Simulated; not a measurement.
Input and output of a one-shot G0W0 calculation on BeTe (P6_3mc) from a database structure (G0W0@PBE with 270 empty bands, a screening cutoff of 120 eV and a 6×6×2 mesh). Cell and atoms come from a relaxation with r2SCAN.

input.yaml:
```yaml
crystal:
  lattice:
    - [3.9866205705, 0.0, 0.0]
    - [-1.9933102853, 3.4525146892, 0.0]
    - [0.0, 0.0, 6.5813752254]
  atoms:
    - { symbol: Be, position: [0.6666666667, 0.3333333333, 0.5007386971] }
    - { symbol: Be, position: [0.3333333333, 0.6666666667, 0.0007386971] }
    - { symbol: Te, position: [0.6666666667, 0.3333333333, 0.8742623029] }
    - { symbol: Te, position: [0.3333333333, 0.6666666667, 0.3742623029] }
kpoints:
  mp_grid: { grid: [6, 6, 2] }
hamiltonian:
  xc: pbe
scf:
  occupations: { method: fixed }
gw:
  n_empty_bands: 270
  ecut_chi: 120
  qp_bands: [v2, c2]
  qp_kpoints: band_edges
  screening: { model: contour_deformation }
```

Run as `dft run input.yaml --threads 2 --pin off --max-ram 2211MiB --backend cpu --events-out ev --progress --plain --runs-dir out`. Wall time 3.7 min on 2 threads of Arm Neoverse V1, with other jobs on the host; peak host memory 0.82 GiB.

Q: What does the program print?

A: Main lines of the log:
```
Functional definition: PBE
Crystal: 4 atoms, lattice volume = 90.585 Å³
Basis set: ecut = 420 eV, 1761 PW (Γ)
Bands: 22, of which v1, the nominal top of the filled ones, is band 18 counted from 1 (17 counted from 0)
Symmetry: 12 space group operations
Space group: P63mc (ITA 186)
k-points: 14 of 72
SCF iter   1: HF=-14146.868466 eV  Δρ=6.70e-4  dr2=4.95e-4
SCF iter   2: HF=-14146.867949 eV  Δρ=4.41e-4  dr2=2.34e-4
SCF iter   3: HF=-14146.867982 eV  Δρ=2.73e-4  dr2=8.48e-5
SCF iter   4: HF=-14146.868061 eV  Δρ=7.38e-5  dr2=8.85e-6
SCF iter   5: HF=-14146.868066 eV  Δρ=4.73e-5  dr2=3.49e-6
SCF iter   6: HF=-14146.868065 eV  Δρ=1.01e-5  dr2=1.39e-7
SCF iter   7: HF=-14146.868065 eV  Δρ=4.12e-6  dr2=2.62e-8
SCF 1 converged in 7 iterations: F = -14146.868065 eV  dr2 = 2.62e-8
SCF converged after 7 iterations
Free energy (F): -14146.868065 eV
Fermi energy:    7.323768 eV
--- G₀W₀: contour deformation, 6 samples at zero and on the imaginary axis and 1 off it, 72 q-points, 270 empty bands' worth ---
    ik  band        ε_KS         Σx   Σc(E_QP)       V_xc       Z   E_QP_lin       E_QP  E_QP is
     0    17      7.3238   -16.1732     0.9693   -14.4919  0.7916     6.6074     6.6118  root
     0    18      7.3238   -16.1732     0.9693   -14.4919  0.7916     6.6074     6.6118  root
     0    19     10.0624    -7.5157    -4.0242   -11.7948  0.7896    10.3180    10.3173  root
     0    20     10.7241    -5.9994    -4.1300   -10.4428  0.7824    11.0386    11.0375  root
     1    17      6.6296   -15.6907     1.1523   -13.7955  0.7861     5.8813     5.8867  root
     1    18      6.6296   -15.6907     1.1523   -13.7955  0.7861     5.8813     5.8867  root
     1    19     10.5335    -7.2206    -4.1273   -11.6416  0.7878    10.8280    10.8271  root
     1    20     10.5335    -7.2206    -4.1273   -11.6416  0.7878    10.8280    10.8271  root
     2    17      6.7799   -15.7264     1.1271   -13.8662  0.7861     6.0416     6.0468  root
     2    18      6.9726   -15.9224     1.0755   -14.1209  0.7884     6.2417     6.2466  root
     2    19     10.2315    -6.3673    -3.9627   -10.5518  0.7894    10.4538    10.4532  root
     2    20     11.0747    -6.7697    -4.4285   -11.5560  0.7794    11.4341    11.4324  root
     3    17      6.1900   -15.4467     1.2905   -13.3928  0.7822     5.4203     5.4265  root
     3    18      6.1900   -15.4467     1.2905   -13.3928  0.7822     5.4203     5.4265  root
     3    19     10.7162    -6.3484    -4.1007   -10.7023  0.7882    10.9702    10.9695  root
     3    20     10.7162    -6.3484    -4.1007   -10.7023  0.7882    10.9702    10.9695  root
     4    17      5.8109   -15.0971     1.3960   -12.9257  0.7782     5.0284     5.0355  root
     4    18      6.3760   -15.7048     1.2990   -13.6457  0.7828     5.6099     5.6160  root
     4    19      9.7683    -6.2134    -3.7999   -10.1536  0.7954     9.9088     9.9086  root
     4    20     11.2909    -6.7403    -4.2882   -11.3174  0.7864    11.5808    11.5797  root
     5    17      5.5392   -15.3265     1.5521   -12.9730  0.7754     4.7296     4.7377  root
     5    18      5.5392   -15.3265     1.5521   -12.9730  0.7754     4.7296     4.7377  root
     5    19     10.0543    -6.2676    -3.9057   -10.3499  0.7943    10.2312    10.2309  root
     5    20     10.0543    -6.2676    -3.9057   -10.3499  0.7943    10.2312    10.2309  root
     6    17      4.9969   -14.6592     1.6584   -12.1851  0.7704     4.1725     4.1812  root
     6    18      6.1251   -15.6661     1.4003   -13.4900  0.7804     5.3426     5.3493  root
     6    19      9.5602    -6.0834    -3.7545    -9.9557  0.7977     9.6781     9.6780  root
     6    20     11.0809    -6.7943    -4.1929   -11.2421  0.7890    11.3366    11.3358  root
     7    17      5.2776   -15.3196     1.6630   -12.8398  0.7724     4.4521     4.4609  root
     7    18      5.2776   -15.3196     1.6630   -12.8398  0.7724     4.4521     4.4609  root
     7    19      9.8297    -6.2368    -3.8860   -10.2811  0.7963     9.9882     9.9879  root
     7    20      9.8297    -6.2368    -3.8860   -10.2811  0.7963     9.9882     9.9879  root
    10    17      5.1673   -14.9737     1.6410   -12.5201  0.7715     4.3461     4.3547  root
    10    18      5.3309   -15.3252     1.6661   -12.8436  0.7723     4.5067     4.5155  root
    10    19     10.3495    -5.4017    -3.8815    -9.3884  0.7970    10.4549    10.4547  root
    10    20     11.1125    -6.1209    -4.2115   -10.5303  0.7862    11.3109    11.3104  root
  […]
```
Only the leading digits can be foreseen; the rest is this run's record.

The points are ik 0 = (0, 0, 0) (Γ), ik 1 = (0, 0, -1/2) (A), ik 2 = (0, 1/6, 0), ik 3 = (0, 1/6, -1/2), ik 4 = (0, 1/3, 0), ik 5 = (0, 1/3, -1/2), ik 6 = (0, -1/2, 0) (M), ik 7 = (0, -1/2, -1/2) (L), ik 10 = (1/6, 1/3, 0), ik 11 = (1/6, 1/3, -1/2), ik 12 = (1/3, 1/3, 0) (K), ik 13 = (1/3, 1/3, -1/2) (H); band 18 is the last filled one.

G0W0 moves the gap on the mesh from 2.24 eV (PBE) to 3.07 eV (Γ to M). Renormalisation factors Z lie between 0.75 and 0.80. No extrapolation in bands, cutoff or mesh was made for G0W0.

No spin polarisation and no zero-point or thermal motion.

No spin-orbit coupling is included; it can move band edges with weight on the heavy atoms by tenths of an eV.
